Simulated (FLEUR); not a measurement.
ScF3 under changes of volume

One of the cells (16.150 Å³/atom); the others are scaled copies at fixed shape and fractional positions:

```
CELL_PARAMETERS angstrom
4.01245 0.00000 0.00000
0.00000 4.01245 0.00000
0.00000 0.00000 4.01245
ATOMIC_POSITIONS crystal
Sc 0.00000 0.00000 0.00000
F 0.00000 0.00000 0.50000
F 0.00000 0.50000 0.00000
F 0.50000 0.00000 0.00000
```

```yaml
Program: FLEUR MaX-R8.1 (later development tree)
Functional: PW91
Potentials_or_basis: all-electron
Basis: FLAPW
Kmax: 5.08 1/bohr
k_mesh: 7 × 7 × 7
Occupations: fermi-dirac, width 0.05 eV
Spin: no spin polarisation
```

```tsv
volume (Å³/atom)	energy over the lowest point (meV/atom)	gap on the mesh (eV)
15.181	46.51	6.68
15.504	27.85	6.58
16.150	?	?
16.796	0.00	6.15
17.119	2.75	6.05
```

Problem. What does the run at 16.150 Å³/atom give?

Solution. Energy over the lowest point 5.63 meV/atom; gap on the mesh 6.36 eV.

Worked out: A Birch-Murnaghan fit of order 2 (a polynomial in V^(-2/3)) to the other rows has its minimum at 16.70 Å³/atom with B0 = V·E''(V) = 92 GPa. It gives 5.43 meV/atom at 16.150 Å³/atom, against the run's 5.63. A straight line through the other rows of the gap, of slope -5.28 eV per unit of ln V, gives 6.36 eV, against the run's 6.36.

Energies are extrapolated to zero smearing.

Caveats: an odd mesh through Γ misses points on the zone boundary, where band edges often lie.

Cost: 5 timed runs behind this (PW91 equation of state; inputs of 4 atoms) took 2 to 2.9 min of wall time each (median 2.6 min), on one thread of Arm Neoverse V1. Launch command: `inpgen -f crystal.txt -profile fastHighL; fleur_MPI`. The hosts were shared with other jobs.
